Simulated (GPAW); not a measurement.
Input of a GPAW 26.7.0 run:

Contents of run.py:

```python
from ase.dft.bandgap import bandgap
from ase.io import read, write
from ase.units import GPa
from gpaw import GPAW, PW

atoms = read('GaAs.cif')

calc = GPAW(mode=PW(450),
            xc='PBE',
            kpts={'size': (6, 6, 4), 'gamma': True},
            occupations={'name': 'fermi-dirac', 'width': 0.01},
            nbands=18,
            convergence={'density': 1e-05, 'energy': 1e-05},
            maxiter=150,
            txt='gpaw.txt')
atoms.calc = calc
energy = atoms.get_potential_energy()
forces = atoms.get_forces()
stress = atoms.get_stress()
calc.write('gs.gpw')
write('result.traj', atoms)
print(f'Energy: {energy:.6f} eV')
print('Forces (eV/A):')
print(forces.round(4))
print('Stress (GPa):', (stress / GPa).round(3))
print('Fermi level:', round(calc.get_fermi_level(), 4), 'eV')
print(f'Gap: {bandgap(calc)[0]:.4f} eV, direct: {bandgap(calc, direct=True)[0]:.4f} eV')
```

Contents of GaAs.cif:

```cif
data_GaAs
_cell_length_a 3.88412144
_cell_length_b 3.88412144
_cell_length_c 6.40557621
_cell_angle_alpha 90.00000000
_cell_angle_beta 90.00000000
_cell_angle_gamma 120.00000000
_space_group_name_H-M_alt 'P6_3mc'
_space_group_name_Hall 'P 6c -2c'
_space_group_IT_number 186
loop_
_space_group_symop_operation_xyz
'x,y,z'
'x-y,x,z+1/2'
'-y,x-y,z'
'-x,-y,z+1/2'
'-x+y,-x,z'
'y,-x+y,z+1/2'
'y,x,z+1/2'
'x,x-y,z'
'x-y,-y,z+1/2'
'-y,-x,z'
'-x,-x+y,z+1/2'
'-x+y,y,z'
loop_
_atom_site_label
_atom_site_type_symbol
_atom_site_symmetry_multiplicity
_atom_site_Wyckoff_symbol
_atom_site_fract_x
_atom_site_fract_y
_atom_site_fract_z
_atom_site_occupancy
As1 As 2 b 0.6666666667 0.3333333333 0.8740159000 1
Ga1 Ga 2 b 0.6666666667 0.3333333333 0.4999841000 1
```

Potentials or basis: GPAW PAW data sets (gpaw-data 1.2.1), pw.

Run with:

```console
$ OMP_NUM_THREADS=1 python run.py
```

**Question.** Predict the pressure.

**Answer.** 11.8 GPa.

**Question.** Predict the largest force.

**Answer.** 0.057 eV/Å.

**Question.** What does it give for the band gap on the k mesh?

**Answer.** 0.95 eV, direct.

Stress tensor (GPa, compression positive):
```
11.91  0.00  0.00
 0.00 11.91  0.00
 0.00  0.00 11.58
```

Caveat: the cutoff is short for stress and forces, so pressures can be off by a GPa or more. A k mesh can miss the band edges.

The PBE single point behind this (4 atoms in its input) took 12 s (wall time) on one thread of Arm Neoverse V1. The host was shared, so the time is rough.
